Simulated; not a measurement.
A plane-wave DFT run (scalar-relativistic PAW potentials unless the input names others): input and command.

```yaml
crystal:
  lattice:
    - [0.0, 3.0802597843, 3.0802597843]
    - [3.0802597843, 0.0, 3.0802597843]
    - [3.0802597843, 3.0802597843, 0.0]
  atoms:
    - { symbol: Li, position: [0.5, 0.5, 0.5] }
    - { symbol: Li, position: [0.75, 0.75, 0.75] }
    - { symbol: Zn, position: [0.0, 0.0, 0.0] }
    - { symbol: Zn, position: [0.25, 0.25, 0.25] }
basis:
  ecutwfc: 420
kpoints:
  mp_grid: { grid: [12, 12, 12], kspacing: 0.3 }
hamiltonian:
  xc: pbe
scf:
  occupations: { method: gaussian, width: 0.1 }
  max_iter: 75
output:
  forces: true
  eigenvalues: true
  stress: true
```

```bash
dft run input.yaml --threads 1 --pin off --max-ram 2560MiB --backend cpu --events-out ev --progress --plain --runs-dir out
```

Q: Will this input run?

A: The program refuses it, because of a mesh typed together with a spacing (kpoints.mp_grid.kspacing: not typed → 0.3). Without that key it is accepted.

Abridged log:
```
Error: invalid value for `kpoints.mp_grid.kspacing`: mutually exclusive with `grid` — set one or the other
```